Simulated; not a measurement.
## Sn2Au (Pbca): electronic heat capacity and spin susceptibility from the density of states

All numbers below come from DFT PBE, scalar-relativistic, plane waves, PAW.

Settings: cutoff 420 eV, Γ-centred mesh 6×6×4 on the computed 24-atom cell, Gaussian smearing of 0.10 eV; no spin polarisation.

Relaxed cell: Pbca, a = 7.037 Å, b = 7.179 Å, c = 12.097 Å, α = 90.00°, β = 90.00°, γ = 90.00°, 24 atoms in the primitive cell. Whether it is the stable form of this composition wasn't checked.

The density of states at the Fermi level is 8.702 states/eV in the cell of 24 atoms (8 formula units; both spins, tetrahedra on a 9×9×6 mesh).

Q: What Sommerfeld coefficient and Pauli susceptibility does this give?

A: Per formula unit N(E_F) = 1.088 states/eV. γ = (π²/3) k_B² N(E_F) N_A = 2.357 mJ/(mol K²) per state/eV, so γ = 2.6 mJ/(mol K²), a mole of formula units. χ_P = μ_B² N(E_F) N_A = 3.23×10⁻⁵ emu/mol per state/eV gives 3.5×10⁻⁵ emu/mol. This is the bare band result: a measured γ of the same phase is as a rule larger by a factor 1 + λ from phonons and spin fluctuations, the spin part of χ is larger by the Stoner factor, and a measured χ also holds orbital and core terms. N(E_F) at one energy is sensitive to the mesh where the density of states has sharp peaks.

Spin-orbit coupling is left out, which matters for the bands of heavy elements.

Cost: 1 run of about 40 core-minutes, on Intel Xeon Processor @ 2.70GHz (shared hosts).